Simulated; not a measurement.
SrFe2As2:

```
Sr As Fe
1.0
    -1.96215    1.96215    6.18220
     1.96215   -1.96215    6.18220
     1.96215    1.96215   -6.18220
Sr As Fe
1 2 2
Direct
  0.00000 0.00000 0.00000
  0.64000 0.64000 0.00000
  0.36000 0.36000 0.00000
  0.75000 0.25000 0.50000
  0.25000 0.75000 0.50000
```

Alike in all runs: program unnamed; functional PBE; potentials or basis built-in PAW; cutoff 420 eV (not typed: the program's choice for these potentials); k mesh 10 × 10 × 10; occupations fermi-dirac, width 0.05 eV.

Starts and where they ended:

```csv
start,free energy over the lowest (meV/atom),net moment (μB),site or absolute moments (μB),gap
"collinear spin, antiferromagnetic start of up to 3 μB",0.0,0.00,"Sr +0.00; As +0.00; Fe +1.74, -1.74",none (metal or under the smearing width)
"collinear spin, random start of up to 1.99 μB",0.0,0.00,"Sr +0.00; As -0.00; Fe +1.74, -1.74",none (metal or under the smearing width)
no spin polarisation,28.2,-,-,none (metal or under the smearing width)
"collinear spin, ferrimagnetic start of up to 3 μB",0.0,0.00,"Sr -0.00; As -0.00; Fe +1.74, -1.74",none (metal or under the smearing width)
"collinear spin, ferromagnetic start of up to 3 μB",0.0,0.00,"Sr +0.00; As -0.00; Fe +1.74, -1.74",none (metal or under the smearing width)
```

Allowing spin polarisation gains 28 meV/atom. A still lower state may exist.

Caveats: the starting moments weren't kept (some runs); forces of over 1 eV/Å show positions far from the minimum, so gaps and moduli don't describe the material at rest (some runs).

Timing: 5 timed runs behind this (PBE single point; inputs of 5 atoms) took 12 s to 6.6 min of wall time each (median 81 s), on 2 threads of Arm Neoverse V2. Launch command: `dft run input.yaml --threads 2 --pin off --max-ram 5632MiB --backend cpu --events-out ev --progress --plain --runs-dir out`. The hosts were shared, so the times are rough. The program was a development build.
